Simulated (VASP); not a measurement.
## CaSn under changes of volume

One of the cells (31.046 Å³/atom); the others are scaled copies at fixed shape and fractional positions:

```
Sn Ca
1.0
     2.42974   -5.79176    0.00000
     2.42974    5.79176    0.00000
     0.00000    0.00000    4.41224
Sn Ca
2 2
Cartesian
  2.4297 -0.9770 1.1031
  2.4297 0.9770 3.3092
  2.4297 -4.2475 1.1031
  2.4297 4.2475 3.3092
```

The cell is a database's computed one.

* Program: VASP 6.6.1
* Functional: PBE
* Potentials or basis: VASP PAW PBE potentials, release 64 (Sn_d, Ca_sv)
* Cutoff: 520 eV
* k mesh: 6 × 6 × 6
* Occupations: fermi-dirac, width 0.05 eV
* Spin: no spin polarisation

```tsv
volume (Å³/atom)	energy over the lowest point (meV/atom)	pressure (GPa)	largest force (eV/Å)
28.611	22.81	3.4	0.341
29.219	?	?	?
29.828	4.37	1.4	0.213
31.046	0.00	-0.3	0.107
31.654	2.23	-1.0	0.060
32.263	7.03	-1.6	0.017
```

Task: What does the run at 29.219 Å³/atom give?

Result: Energy over the lowest point 11.65 meV/atom; pressure 2.4 GPa; largest force 0.275 eV/Å.

Worked out: A Birch-Murnaghan fit of order 3 (a polynomial in V^(-2/3)) to the other rows has its minimum at 30.86 Å³/atom with B0 = V·E''(V) = 39 GPa and B' = 4.3 at fixed shape and positions, which overstates the stiffness. It gives 11.65 meV/atom at 29.219 Å³/atom, against the run's 11.65, and -dE/dV = 2.4 GPa, against 2.4.

Energies are extrapolated to zero smearing.

Timing: 6 timed runs behind this (PBE equation of state; inputs of 4 atoms) took 1.7 to 2.9 min of wall time each (median 2.4 min), on one MPI rank of Intel Xeon 6975P-C (Granite Rapids). Launch command: `mpirun -np 1 vasp_std > vasp.out`. The hosts were shared with other jobs, which can slow a run.
